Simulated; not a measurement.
Runs of the program on TiSe2. The structure is trigonal, space group P-3m1 (No. 164). Conventional cell: a = 3.536 Å, b = 3.536 Å, c = 6.004 Å, α = 90.00°, β = 90.00°, γ = 120.00°. Around Se (site symmetry 3m) lie 3 Ti at 2.55 Å. Around Ti (site symmetry -3m) lie 6 Se at 2.55 Å.

| potentials or basis | cutoff (eV) | basis error allowed | pressure (GPa) | largest force (eV/Å) |
| --- | --- | --- | --- | --- |
| all-electron LAPW, inner shells corrected to Dirac's equation | 248 | 0.002 eV/atom | -2.3 | 0.10 |
| all-electron LAPW, non-relativistic | 248 | 0.002 eV/atom | -1.9 | (a) |
| all-electron PAW datasets made for the crystal | 220 | - | -2.3 | 0.10 |
| all-electron LAPW, scalar-relativistic | 248 | 0.002 eV/atom | -2.3 | 0.10 |

Alike in all rows: task band structure; level PBEsol; no spin polarisation; cell as given; k mesh 9 × 9 × 5; smearing fermi-dirac 0.05 eV.

Task: Fill in the values left out.

Result: (a) 0.05.

Caveats: this functional lacks dispersion, which binds the layers, so the pressure and a relaxed spacing across them are unreliable; relativity is left out, which matters for the heavier elements (some runs).

The runs don't all hold the same shells in valence.

Cost: 4 timed runs behind this (PBEsol band structure; inputs of 3 atoms) took 27 to 48 s of wall time each, on 2 threads of Intel Xeon at 2.5 GHz (Skylake/Cascade Lake). Launch command: `dft run input.yaml --threads 2 --pin off --max-ram 8192MiB --backend cpu --events-out ev --progress --plain --runs-dir out`. The hosts were shared, so the times are rough. The program was a development build.
